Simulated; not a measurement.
MnPt (P4/mmm)

The calculation used DFT r2SCAN, scalar-relativistic, plane waves, PAW.

Plane waves to 500 eV, a k mesh through Γ of 14×14×12 on the computed 2-atom cell and Gaussian smearing (0.10 eV); collinear spin from starting moments 4.48 0.43 μB.

The structure is relaxed at this level of theory with its symmetry kept. Whether it is the stable form of this composition wasn't checked.

Space group P4/mmm (No. 123). a = 2.935 Å, b = 2.935 Å, c = 3.475 Å, α = 90.00°, β = 90.00°, γ = 90.00°
```json
{"atom": "Mn", "site": "1a", "symmetry": "4/mmm", "x": "0.0000", "y": "0.0000", "z": "0.0000"}
{"atom": "Pt", "site": "1d", "symmetry": "4/mmm", "x": "0.5000", "y": "0.5000", "z": "0.5000"}
```

Task: Formation energy from the elements' standard states (uncorrected)?

Result: -0.720 eV/atom.

Task: Density of states at the Fermi level?

Result: 0.47 states/eV per cell.

Task: Löwdin character within 0.5 eV of the Fermi level?

Result: Mn 3d 34 %, Pt 5d 24 %, Mn 4s 14 %, Pt 6s 10 %, unprojected 18 %.

Task: Bulk modulus?

Result: 178 GPa.

Task: Its pressure derivative?

Result: 5.8.

Task: Bader charges (e)?

Result: Mn (1 in the cell) 1.00, Pt (1 in the cell) -1.00.

Task: Total moment?

Result: 4.49 μB per cell.

Task: Site moments (μB; atoms counted from 1 over the whole cell)?

Result: Mn (atom 1) 4.07, Pt (atom 2) 0.39.

The state reached may not be the lowest one. Spin-orbit coupling is left out, which matters for the bands of heavy elements.

Only this magnetic start was tried.

Run times: 7 of the runs behind this needed 7.5 s to 5.1 min of wall time each (median 3 min), on 1 to 8 threads of Arm Neoverse V1 (where recorded). Some hosts were shared, and the program was a development build.
